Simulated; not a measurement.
# SrZrO3: the cell at several levels of theory, part 2 of 3

Plane waves.

### 3 Relaxation with r2SCAN

It starts from the cell of step 2.

The input, input.yaml:

```yaml
crystal:
  lattice:
    - [4.1722162859, 0.0, 0.0]
    - [0.0, 4.1722162859, 0.0]
    - [0.0, 0.0, 4.1722162859]
  atoms:
    - { symbol: Sr, position: [0.5, 0.5, 0.5] }
    - { symbol: Zr, position: [0.0, 0.0, 0.0] }
    - { symbol: O, position: [0.0, 0.5, 0.0] }
    - { symbol: O, position: [0.0, 0.0, 0.5] }
    - { symbol: O, position: [0.5, 0.0, 0.0] }
kpoints:
  mp_grid: { grid: [6, 6, 6] }
hamiltonian:
  xc: r2scan
scf:
  occupations: { method: fermi_dirac, width: 0.02 }
relax:
  f_tol: 0.005
  cell: {}
```

Launch:

```bash
$ dft run input.yaml --threads 4 --pin off --max-ram 6451MiB --backend cpu --events-out ev --progress --plain --runs-dir out
```

The log of the run:

```text
Warning: RAYON_NUM_THREADS=4 ignored (pool sized by the plan → 4); use --threads N
Engine: dft, aarch64-unknown-linux-gnu
Pseudopotentials: kind: paw
Pseudopotential: Sr, paw, valence charge 10, recommended cutoff 500 eV (meta_gga), Sr.paw
Pseudopotential: Zr, paw, valence charge 12, recommended cutoff 500 eV (meta_gga), Zr.paw
Pseudopotential: O, paw, valence charge 6, recommended cutoff 500 eV (meta_gga), O.paw
Functional definition: r2SCAN
  parameter k0 = 0.174
  parameter k1 = 0.065
  parameter a1 = 4.9479
  exchange = r2scan_x(k0 = k0, k1 = k1, a1 = a1)
  correlation = r2scan_c
Crystal: 5 atoms, lattice volume = 72.627 Å³
Basis set: ecut = 500 eV, 1839 PW (Γ), exchange–correlation on 128×128×128 points (64 copies of the dense FFT grid, shifted against one another)
Bands: 25, of which v1, the nominal top of the filled ones, is band 20 counted from 1 (19 counted from 0)
Symmetry: 48 space group operations
Space group: Pm-3m (ITA 221), of the structure as read, at distance tolerance 4.2e-5 Å
k-points: 20 of 216
Non-local potential: Sr, projectors of the file, l = 0: 3, l = 1: 2, l = 2: 2
Non-local potential: Zr, projectors of the file, l = 0: 3, l = 1: 2, l = 2: 2, l = 3: 2
Non-local potential: O, projectors of the file, l = 0: 2, l = 1: 2, l = 2: 1
PAW form: soft (Blöchl's): semilocal exchange-correlation on the pseudo side does not see the compensation charge
PAW frozen core: Sr, regenerated for the run's functional (the file was generated under x = pbe(κ = 0.804, μ = 0.2195149727645171), c = pbe(β = 0.06672455060314922))
PAW frozen core: Zr, regenerated for the run's functional (the file was generated under x = pbe(κ = 0.804, μ = 0.2195149727645171), c = pbe(β = 0.06672455060314922))
PAW frozen core: O, regenerated for the run's functional (the file was generated under x = pbe(κ = 0.804, μ = 0.2195149727645171), c = pbe(β = 0.06672455060314922))
PAW one-centre angular grid: Sr, 302 points (default); XC on 160 Gauss nodes
PAW one-centre angular grid: Zr, 590 points (default); XC on 160 Gauss nodes
PAW one-centre angular grid: O, 302 points (default); XC on 160 Gauss nodes
Initial density: superposition of atomic densities (neutral atoms: chi_scale 0, normalization atom), corrected by the library's trained network
Initial wavefunctions: pseudopotential atomic-orbital guess
Functional: x = r2scan, c = r2scan; τ floored in thin density (d = 2e-4 eV/Å³)
SCF iter   1: F=—  HF=-9465.699393 eV  |F-HF|=—  |Δ(HF+E_count)|=         —  Δρ=1.10e-2  dr2=1.14e-1  dr2_τ=2.28e-1  ethr=1.77e-3  ⟨swp⟩=8.3  Hψ=2847  notcnv=0
preconditioner: auto → Resta (q_TF=auto, 2.470 Å⁻¹)  ε∞=3.3  [insulator: Δε(μ)=4.126 eV  Ē_g=17.304 eV  σ=0.020 eV  W_gap=1.00  n_scr=18 (ndim 8)  ℏωp=26.1 eV  f_vac=0.003  D(μ)=0.00/eV (n_scr^D=0)  ε∞_Penn≈3.3]
SCF iter   2: F=—  HF=-9465.801781 eV  |F-HF|=—  |Δ(HF+E_count)|=   1.02e-1  Δρ=5.64e-3  dr2=8.52e-3  dr2_τ=5.05e-3  ethr=2.85e-4  ⟨swp⟩=2.7  Hψ=1092  notcnv=0  defer=20
SCF iter   3: F=—  HF=-9465.801199 eV  |F-HF|=—  |Δ(HF+E_count)|=   5.82e-4  Δρ=2.42e-3  dr2=2.42e-3  dr2_τ=2.73e-4  ethr=2.13e-5  ⟨swp⟩=2.1  Hψ=956  notcnv=0  defer=20
SCF iter   4: F=—  HF=-9465.800913 eV  |F-HF|=—  |Δ(HF+E_count)|=   2.86e-4  Δρ=3.36e-4  dr2=5.03e-5  dr2_τ=7.78e-6  ethr=6.04e-6  ⟨swp⟩=3.0  Hψ=944  notcnv=0  defer=20
SCF iter   5: F=—  HF=-9465.800928 eV  |F-HF|=—  |Δ(HF+E_count)|=   1.52e-5  Δρ=6.30e-5  dr2=2.72e-6  dr2_τ=4.64e-7  ethr=1.26e-7  ⟨swp⟩=3.0  Hψ=974  notcnv=0  defer=20
SCF iter   6: F=-9465.800929 eV  HF=-9465.800929 eV  |F-HF|=1.62e-8  |Δ(HF+E_count)|=   6.99e-7  Δρ=1.21e-5  dr2=7.51e-8  dr2_τ=2.47e-8  ethr=2.50e-10  ⟨swp⟩=4.0  Hψ=2417  notcnv=0
SCF 1 converged in 6 iterations: F = -9465.800929 eV  dr2 = 7.51e-8
relax step   1: F+E_penalty+E_count = -9465.80092867 eV  Δ(F+E_penalty+E_count) = +0.000e0 eV  max|allowed force component| = 3.963e-29 eV/Å  Δτ_max = 0.0000 Å  P = -2.866 GPa  Ω = 72.627 Å³  (6 SCF iters, dr2 threshold 1.00e-7 eV, accepted)
Crystal: 5 atoms, lattice volume = 70.784 Å³
Basis set: ecut = 500 eV, 1791 PW (Γ), exchange–correlation on 128×128×128 points (64 copies of the dense FFT grid, shifted against one another)
Initial density: handed on by an earlier stage of this run
Initial wavefunctions: those handed on with the density
iter 1 solved again at ethr=8.73e-6 eV; its pass at ethr=3.10e-3 eV (dr2=3.49e-3 eV) is discarded
SCF iter   1: F=—  HF=-9465.791281 eV  |F-HF|=—  |Δ(HF+E_count)|=         —  Δρ=2.40e-3  dr2=3.69e-3  dr2_τ=2.24e-2  ethr=8.73e-6  ⟨swp⟩=1.8  Hψ=2939  notcnv=0
preconditioner: auto → Resta (q_TF=auto, 2.481 Å⁻¹)  ε∞=3.3  [insulator: Δε(μ)=3.910 eV  Ē_g=17.324 eV  σ=0.020 eV  W_gap=1.00  n_scr=18 (ndim 8)  ℏωp=26.5 eV  f_vac=0.001  D(μ)=0.00/eV (n_scr^D=0)  ε∞_Penn≈3.3]
SCF iter   2: F=—  HF=-9465.811334 eV  |F-HF|=—  |Δ(HF+E_count)|=   2.01e-2  Δρ=1.05e-3  dr2=6.24e-4  dr2_τ=5.31e-5  ethr=8.73e-6  ⟨swp⟩=2.2  Hψ=1006  notcnv=0
SCF iter   3: F=—  HF=-9465.811284 eV  |F-HF|=—  |Δ(HF+E_count)|=   5.01e-5  Δρ=3.04e-4  dr2=4.79e-5  dr2_τ=7.69e-6  ethr=1.56e-6  ⟨swp⟩=2.6  Hψ=895  notcnv=0
SCF iter   4: F=—  HF=-9465.811296 eV  |F-HF|=—  |Δ(HF+E_count)|=   1.21e-5  Δρ=8.56e-5  dr2=2.84e-6  dr2_τ=6.47e-7  ethr=1.20e-7  ⟨swp⟩=2.0  Hψ=796  notcnv=0
SCF iter   5: F=—  HF=-9465.811297 eV  |F-HF|=—  |Δ(HF+E_count)|=   1.24e-6  Δρ=2.85e-5  dr2=5.27e-7  dr2_τ=6.83e-8  ethr=1.25e-9  ⟨swp⟩=5.0  Hψ=1922  notcnv=0
SCF iter   6: F=-9465.811297 eV  HF=-9465.811297 eV  |F-HF|=1.28e-9  |Δ(HF+E_count)|=   1.16e-8  Δρ=4.87e-6  dr2=1.17e-8  dr2_τ=2.91e-9  ethr=1.25e-9  ⟨swp⟩=5.0  Hψ=1871  notcnv=0
SCF 2 converged in 6 iterations: F = -9465.811297 eV  dr2 = 1.17e-8
relax step   2: F+E_penalty+E_count = -9465.81129704 eV  Δ(F+E_penalty+E_count) = -1.037e-2 eV  max|allowed force component| = 3.186e-30 eV/Å  Δτ_max = 0.0000 Å  P = +1.314 GPa  Ω = 70.784 Å³  energy of the carried Pulay correction = +8.933e-4 eV  (6 SCF iters, dr2 threshold 5.00e-7 eV, accepted)
Crystal: 5 atoms, lattice volume = 71.353 Å³
iter 1 solved again at ethr=1.19e-6 eV; its pass at ethr=3.10e-3 eV (dr2=4.78e-4 eV) is discarded
SCF iter   1: F=—  HF=-9465.811154 eV  |F-HF|=—  |Δ(HF+E_count)|=         —  Δρ=7.62e-4  dr2=3.76e-4  dr2_τ=2.22e-3  ethr=1.19e-6  ⟨swp⟩=2.0  Hψ=2852  notcnv=0
preconditioner: auto → Resta (q_TF=auto, 2.477 Å⁻¹)  ε∞=3.3  [insulator: Δε(μ)=3.906 eV  Ē_g=17.255 eV  σ=0.020 eV  W_gap=1.00  n_scr=18 (ndim 8)  ℏωp=26.4 eV  f_vac=0.003  D(μ)=0.00/eV (n_scr^D=0)  ε∞_Penn≈3.3]
SCF iter   2: F=—  HF=-9465.813275 eV  |F-HF|=—  |Δ(HF+E_count)|=   2.12e-3  Δρ=3.32e-4  dr2=6.52e-5  dr2_τ=5.18e-6  ethr=9.39e-7  ⟨swp⟩=2.0  Hψ=1000  notcnv=0
SCF iter   3: F=—  HF=-9465.813268 eV  |F-HF|=—  |Δ(HF+E_count)|=   7.03e-6  Δρ=9.20e-5  dr2=4.32e-6  dr2_τ=7.40e-7  ethr=1.63e-7  ⟨swp⟩=2.6  Hψ=895  notcnv=0
SCF iter   4: F=-9465.813269 eV  HF=-9465.813269 eV  |F-HF|=8.99e-8  |Δ(HF+E_count)|=   9.04e-7  Δρ=2.41e-5  dr2=2.27e-7  dr2_τ=4.84e-8  ethr=1.25e-9  ⟨swp⟩=5.2  Hψ=1953  notcnv=0
SCF 3 converged in 4 iterations: F = -9465.813269 eV  dr2 = 2.27e-7
relax step   3: F+E_penalty+E_count = -9465.81326899 eV  Δ(F+E_penalty+E_count) = -1.972e-3 eV  max|allowed force component| = 3.621e-30 eV/Å  Δτ_max = 0.0000 Å  P = -0.039 GPa  Ω = 71.353 Å³  energy of the carried Pulay correction = +6.150e-4 eV  (4 SCF iters, dr2 threshold 5.00e-7 eV, accepted)
Initial wavefunctions: pseudopotential atomic-orbital guess (no wavefunctions were taken with the density)
iter 1 solved again at ethr=1.51e-6 eV; its pass at ethr=3.10e-3 eV (dr2=6.06e-4 eV) is discarded
SCF iter   1: F=—  HF=-9465.812646 eV  |F-HF|=—  |Δ(HF+E_count)|=         —  Δρ=5.91e-5  dr2=4.74e-7  dr2_τ=1.20e-6  ethr=1.51e-6  ⟨swp⟩=3.2  Hψ=4332  notcnv=0
eigensolver tolerance schedule: the retry pair's looser diagonalisation over-reported the residual by 1276.91 of it (diagonalisation noise at 1.66 of the residual, at the tolerance the schedule requests for it); recorded, not acted on — ethr = c·dr2/N_el stays at c = 1.0e-1
preconditioner: auto → Resta (q_TF=auto, 2.477 Å⁻¹)  ε∞=3.3  [insulator: Δε(μ)=3.904 eV  Ē_g=17.263 eV  σ=0.020 eV  W_gap=1.00  n_scr=18 (ndim 8)  ℏωp=26.4 eV  f_vac=0.003  D(μ)=0.00/eV (n_scr^D=0)  ε∞_Penn≈3.3]
SCF iter   2: F=—  HF=-9465.812646 eV  |F-HF|=—  |Δ(HF+E_count)|=   6.27e-7  Δρ=2.95e-5  dr2=1.55e-7  dr2_τ=7.44e-8  ethr=1.18e-9  ⟨swp⟩=2.7  Hψ=953  notcnv=0
SCF iter   3: F=—  HF=-9465.812646 eV  |F-HF|=—  |Δ(HF+E_count)|=   1.64e-7  Δρ=1.17e-5  dr2=3.55e-8  dr2_τ=1.39e-8  ethr=3.87e-10  ⟨swp⟩=2.0  Hψ=796  notcnv=0
SCF iter   4: F=—  HF=-9465.812646 eV  |F-HF|=—  |Δ(HF+E_count)|=   2.09e-8  Δρ=1.69e-6  dr2=1.68e-9  dr2_τ=1.53e-10  ethr=8.88e-11  ⟨swp⟩=2.4  Hψ=791  notcnv=0
SCF iter   5: F=—  HF=-9465.812646 eV  |F-HF|=—  |Δ(HF+E_count)|=  8.19e-10  Δρ=5.22e-7  dr2=1.30e-10  dr2_τ=2.56e-11  ethr=4.19e-12  ⟨swp⟩=2.4  Hψ=906  notcnv=0
SCF iter   6: F=-9465.812646 eV  HF=-9465.812646 eV  |F-HF|=3.64e-12  |Δ(HF+E_count)|=  5.46e-12  Δρ=7.84e-8  dr2=2.86e-12  dr2_τ=1.86e-13  ethr=1.00e-12  ⟨swp⟩=5.0  Hψ=1933  notcnv=0
SCF 4 converged in 6 iterations: F = -9465.812646 eV  dr2 = 2.86e-12
relax step   4: F+E_penalty+E_count = -9465.81264603 eV  Δ(F+E_penalty+E_count) = +6.230e-4 eV  max|allowed force component| = 4.543e-30 eV/Å  Δτ_max = 0.0000 Å  P = -0.034 GPa  Ω = 71.353 Å³  stress off target by 3.38e-2 GPa  SCF on the basis re-selected at this cell (its energy is not comparable with the rows above)  (6 SCF iters)
basis re-selected at this cell: Δ(F+E_penalty+E_count) = +6.230e-4 eV, ΔP = +0.005 GPa vs the last step (what re-selecting the basis moved, of the pressure what is left beyond the Pulay correction that the steps carried, after the strain that the cell walked since its last selection, with what the two solves' SCF thresholds leave and, on support functions, any second-order correction that the steps lacked; it is no measure of the basis error at this ecutwfc). This SCF's stress stands 3.38e-2 GPa from its target on what of the cell is left free (relax.cell.stress_tol is 5.00e-2 GPa) and its largest allowed force component is 4.54e-30 eV/Å (relax.f_tol is 5.00e-3 eV/Å): within both
SCF converged after 6 iterations
Free energy (F): -9465.812646 eV
Harris-Foulkes:  -9465.812646 eV  (|F-HF|=3.64e-12)
Internal energy: -9465.812646 eV  (E = F + TS)
E sigma→0 (E₀):  -9465.812646 eV
Fermi energy:    10.670986 eV
--- Per-component energies (eV) ---
  E_band       = -203.991177
  E_kinetic    = 1111.969893
  E_local      = -2294.684664  (includes V_loc(G=0)·N_el)
  E_nonlocal   = 417.355717
  E_hartree    = 730.875435
  E_xc         = -543.960842
  E_vxc        = -712.341310  (∫ρ·V_xc dr)
  E_paw        = -6164.827134  (= ΣΔE_a)
  E_vpaw       = -230.828308  (= ΣTr[D̂ρ^β])
  E_aug_tail   = 0.002867  (compensation charges beyond the density's cutoff)
  E_vtau       = 42.783730  (kinetic-family band-sum trace: ∫τ·v_τ [+ j·A + Jᵃ·Aᵃ] dr)
  E_ewald      = -2722.137316
  E_core_change = -0.406601  (= ΣΔE_core)
  E_smearing   = -0.000000  (= −TS)
  E_closure    = -0.000000  (closes the sum)
  Σ components = -9465.812646   (vs F -9465.812646, Δ=0.00e0)
--- Forces (eV/Å), atoms counted from 1 ---
  atom   1  Sr    -0.00000000     0.00000000    -0.00000000
  atom   2  Zr     0.00000000     0.00000000     0.00000000
  atom   3  O     -0.00000000     0.00000000     0.00000000
  atom   4  O     -0.00000000    -0.00000000    -0.00000000
  atom   5  O     -0.00000000    -0.00000000     0.00000000
  max |Σ_I F_I| component: 6.21e-30 eV/Å
--- Stress (GPa, compression-positive) ---
       -0.033802      -0.000000       0.000000
        0.000000      -0.033802       0.000000
        0.000000       0.000000      -0.033802
  P = ⅓ Tr σ = -0.0338 GPa (-0.338 kbar)
--- Relaxed structure (3 steps of the walk, 3 accepted, 1 SCFs on fresh bases) ---
  F+E_penalty+E_count = -9465.81264603 eV   max|allowed force component| = 4.543e-30 eV/Å   (the final SCF, on the basis selected at the relaxed cell)
  cell:  # Å, volume = 71.3532 Å³
    - [4.147672927176026, -5.130797742469121e-34, -2.246918268451775e-34]
    - [5.015442563508569e-37, 4.147672927176026, 0.0]
    - [-3.530871564709932e-34, 0.0, 4.147672927176026]
  atoms:
    - { symbol: Sr, position: [0.5, 0.5, 0.5] }
    - { symbol: Zr, position: [-6.154778219901212e-35, 1.230955643980855e-35, 3.692866931939067e-35] }
    - { symbol: O, position: [6.462517130893725e-34, 0.5, -8.616689507858812e-35] }
    - { symbol: O, position: [2.7696501989545704e-34, 1.3540512083777073e-34, 0.5] }
    - { symbol: O, position: [0.5, 1.230955643979368e-35, 3.692866931938717e-35] }
```

Wall time 4.5 s (4 threads of Arm Neoverse V2, shared host); peak memory 0.53 GiB.

The path of the relaxation:

| step | energy change (meV/atom) | largest force (eV/Å) | pressure (GPa) | volume (Å³/atom) |
| --- | --- | --- | --- | --- |
| 1 | 0.0 | 0.0000 | -2.87 | 14.525 |
| 2 | -2.1 | 0.0000 | 1.31 | 14.157 |
| 3 | -2.5 | 0.0000 | -0.04 | 14.271 |
| 4 | -2.3 | 0.0000 | -0.03 | 14.271 |

Step 4 solves the same cell on a plane-wave basis chosen anew, so the energy can jump there without a move.

The table lists every geometry solved, with passes on a fresh basis, whose energies don't compare exactly with the rows above.

```
                       before   after   change
                a (Å)   4.172   4.148  -0.59 %
     volume (Å³/atom)  14.525  14.271  -1.75 %
shortest distance (Å)   2.086   2.074  -0.59 %
          space group   Pm-3m   Pm-3m     same
```

(Part 2 of 3 ends here.)
